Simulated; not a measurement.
# TiRh: pressure against volume, part 2 of 2

How stiff is TiRh, and at what volume does the pressure vanish? The cell is scaled evenly, atoms carried along, and solved with LAPW, PAW and all-electron datasets made for the crystal.

DFT PBE; a database cell (COD). «Crystal datasets» are all-electron PAW datasets made for this crystal.

## (10) Volume × 1.06, PAW

input.yaml

```yaml
crystal:
  lattice:
    - [3.0466031134, 0.0, 0.0]
    - [0.0, 3.0466031134, 0.0]
    - [0.0, 0.0, 3.4157029551]
  atoms:
    - { symbol: Ti, position: [0.5, 0.5, 0.5] }
    - { symbol: Rh, position: [0.0, 0.0, 0.0] }
kpoints:
  mp_grid: { grid: [14, 14, 12] }
scf:
  occupations: { method: fermi_dirac, width: 0.05 }
hamiltonian:
  xc: pbe
  pseudopotentials: { kind: paw }
output:
  forces: true
  stress: true
  eigenvalues: true
  efg: { contact_densities: true }
```

Standard output (excerpt; [...] marks lines left out):

```text
Rh: output.efg is read without spin–orbit coupling, which moves field gradients at and beside such atoms by some per cent and up to a factor of two; PAW files take it under magnetization.noncollinear and magnetization.spin_orbit
[...]
Pseudopotentials: kind: paw
Pseudopotential: Ti, paw, valence charge 12, recommended cutoff 420 eV (normal)
Pseudopotential: Rh, paw, valence charge 17, recommended cutoff 420 eV (normal)
Functional definition: PBE
[...]
Crystal: 2 atoms, lattice volume = 31.704 Å³
Basis set: ecut = 420 eV, 635 PW (Γ), exchange–correlation on 48×48×48 points (8 copies of the dense FFT grid, shifted against one another)
Bands: 19, of which v1, the nominal top of the filled ones, is band 15 counted from 1 (14 counted from 0)
Symmetry: 16 space group operations
Space group: P4/mmm (ITA 123), of the structure as read, at distance tolerance 3.2e-5 Å
k-points: 252 of 2352
[...]
  atom   1  Ti     0.00000000     0.00000000     0.00000000
  atom   2  Rh    -0.00000000     0.00000000     0.00000000
[...]
--- Stress (GPa, compression-positive) ---
       -9.650766       0.000000       0.000000
        0.000000      -9.650766       0.000000
        0.000000       0.000000      -8.557066
  P = ⅓ Tr σ = -9.2862 GPa (-92.862 kbar)
--- PAW observables at the nuclei: V_zz in 10²¹ V/m², potentials from the cell's mean, atoms counted from 1 ---
  atom   1  Ti V_zz =    -0.283175   η = 0.0000   by run symmetry: allowed
            electrostatic potential = -2534.987851 V   contact ρ = 56790.330033 e/Å³
  atom   2  Rh V_zz =    +1.454257   η = 0.0000   by run symmetry: allowed
            electrostatic potential = -7023.467125 V   contact ρ = 789895.064304 e/Å³
--- Band table (eV; the first three rows and the last of 252) ---
  k-point 0: bands = ["-61.5033", "-40.3466", "-29.3693", "-29.3519", "-29.3519", "-16.5403", "-16.4553", "-16.4553", "10.0570", "12.4278", "12.5439", "14.9410", "14.9410", "15.5534", "17.5068", "18.3263", "19.5136", "19.6005", "19.6005"]
[...]
```

It took 5.5 s on 1 thread, shared host.

In short: pressure -9.29 GPa; no gap; Vzz Ti1 -0.28 (η = 0.00), Rh2 1.45 (η = 0.00) (10²¹ V/m²).

## (11) Volume × 1.06, crystal datasets

Changes to input.yaml since step 10:

```diff
@@ -14,3 +14,3 @@
   xc: pbe
-  pseudopotentials: { kind: paw }
+  pseudopotentials: { kind: all_electron, datasets: crystal }
 output:
```

Standard output (excerpt; [...] marks lines left out):

```text
[...]
band count auto-derived: 13 (N_el = 13.0; filled up to band 7; 11 by the electrons, moments and atoms)
Rh: output.efg is read without spin–orbit coupling, which moves field gradients at and beside such atoms by some per cent and up to a factor of two; PAW files take it under magnetization.noncollinear and magnetization.spin_orbit
[...]
Pseudopotentials: kind: all_electron
Pseudopotential: Ti, paw, valence charge 12, recommended cutoff 280 eV (normal), Koelling and Harmon's equation, gaussian nucleus
Pseudopotential: Rh, paw, valence charge 17, recommended cutoff 280 eV (normal), Koelling and Harmon's equation, gaussian nucleus
Functional definition: PBE
[...]
Crystal: 2 atoms, lattice volume = 31.704 Å³
Basis set: ecut = 280 eV, 345 PW (Γ), exchange–correlation on 36×36×40 points (8 copies of the dense FFT grid, shifted against one another)
[...]
  atom   1  Ti     0.00000000     0.00000000     0.00000000
  atom   2  Rh     0.00000000     0.00000000     0.00000000
[...]
--- Stress (GPa, compression-positive) ---
       -9.666727       0.000000       0.000000
        0.000000      -9.666727       0.000000
        0.000000       0.000000      -8.564070
  P = ⅓ Tr σ = -9.2992 GPa (-92.992 kbar)
  It holds what live shells' own plane waves past their cutoff add
--- PAW observables at the nuclei: V_zz in 10²¹ V/m², potentials from the cell's mean, atoms counted from 1 ---
  atom   1  Ti V_zz =    -0.267231   η = 0.0000   by run symmetry: allowed
            electrostatic potential = -2534.878859 V   contact ρ = 56837.747888 e/Å³
  atom   2  Rh V_zz =    +1.492830   η = 0.0000   by run symmetry: allowed
            electrostatic potential = -7023.532741 V   contact ρ = 789924.454539 e/Å³
--- Band table (eV; the first three rows and the last of 252) ---
  k-point 0: bands = ["11.2324", "13.6011", "13.7170", "16.1151", "16.1151", "16.7278", "18.6816", "19.5009", "20.6877", "20.7746", "20.7746"]
[...]
```

Run time: 17 s. Hardware: 1 thread, shared host.

Result: pressure -9.30 GPa; no gap; Vzz Ti1 -0.27 (η = 0.00), Rh2 1.49 (η = 0.00) (10²¹ V/m²).

## (12) Fits

The rows at scale 1 come from earlier runs of the unscaled cell with the same settings.

```
          method  volume (Å³/atom)  F above the lowest (meV/atom)  pressure (GPa)  Vzz Ti1 (10²¹ V/m²)  Vzz Rh2 (10²¹ V/m²)
            LAPW            14.065                           38.0           13.90                    –                    –
            LAPW            14.506                            9.8            6.72                    –                    –
            LAPW            14.955                            0.0            0.49                    –                    –
            LAPW            15.403                            6.2           -4.81                    –                    –
            LAPW            15.852                           26.2           -9.30                    –                    –
             PAW            14.065                           38.1           13.93                -0.52                 2.53
             PAW            14.506                            9.9            6.74                -0.46                 2.20
             PAW            14.955                            0.0            0.51                -0.39                 1.92
             PAW            15.403                            6.2           -4.79                -0.33                 1.67
             PAW            15.852                           26.1           -9.29                -0.28                 1.45
crystal datasets            14.065                              –           13.91                -0.49                 2.60
crystal datasets            14.955                              –            0.49                -0.37                 1.96
crystal datasets            15.852                              –           -9.30                -0.27                 1.49
```

## (13) Results

The summary covers parts 1 to 2.

| quantity | value |
| --- | --- |
| equilibrium volume (LAPW) | 14.993 Å³/atom |
| bulk modulus (LAPW) | 189 GPa |
| its pressure derivative (LAPW) | 4.4 |
| equilibrium volume (PAW) | 14.995 Å³/atom |
| bulk modulus (PAW) | 189 GPa |
| its pressure derivative (PAW) | 4.4 |

A third-order Birch-Murnaghan fit to the LAPW pressures puts zero pressure at 14.99 Å³/atom, +0.3 % from the given cell, with a bulk modulus of 189 GPa. Shape and positions are held, so a fully relaxed modulus can be lower. PAW's volume lies +0.01 % and its modulus less than 0.1 % from LAPW's. No thermal or zero-point expansion is included.
